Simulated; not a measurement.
## CsHgF3, a database entry at a rescaled volume

```
CELL_PARAMETERS angstrom
4.60711 0.00000 0.00000
0.00000 4.60711 0.00000
0.00000 0.00000 4.60711
ATOMIC_POSITIONS crystal
Cs 0.00000 0.00000 0.00000
Hg 0.50000 0.50000 0.50000
F 0.00000 0.50000 0.50000
F 0.50000 0.00000 0.50000
F 0.50000 0.50000 0.00000
```

Method: r2SCAN, no spin polarisation; PAW, plane waves to 500 eV, 6×6×6 Γ-centred mesh, methfessel-paxton occupations (width 0.038 eV), atoms fixed.

Task: Is there a gap, and of what kind?

Result: The gap is 1.23 eV, indirect (the least direct gap found is 3.36 eV).

Task: Are the atoms at rest?

Result: The forces vanish by the symmetry of the sites.

Task: Is the cell too large or too small?

Result: The pressure is -0.8 GPa (compression positive), so with the atoms held at these fractions the cell would first shrink.

Task: Which orbitals make up the band edges?

Result: Within 0.7 eV of the edges, the states project mainly on F p (63 %) and Hg d (35 %) below the gap and on Hg s (58 %) and Cs s (20 %) above it.

Task: Describe some of the short contacts.

Result: Hg–F at 2.30 Å: least valence density 0.38 e/Å³ and ELF 0.11 there. Cs–F at 3.26 Å: least valence density 0.06 e/Å³ and ELF 0.02 there, a closed-shell (ionic or weak) contact. These are pseudo-fields; inside the PAW spheres they differ from the all-electron ones.

Task: Which element gives electrons and which takes them?

Result: Bader charges in e: Cs +0.93, Hg +1.31, F -0.75. In the mean Hg gives up most and F takes most.

Task: Is it stable against the elements?

Result: -2.20 eV an atom against the elements' usual phases (free molecules for gases, crystals otherwise, with no correction for O₂ or N₂), so it is bound against them; other compounds may still compete. Relaxing would lower it.

Origin: a database entry at a rescaled volume. Caveats: no spin-orbit coupling, which can shift this gap by tenths of an eV.

The run behind this (5 atoms in its input) needed 44 s on one thread (processor not recorded). The program was a development build.
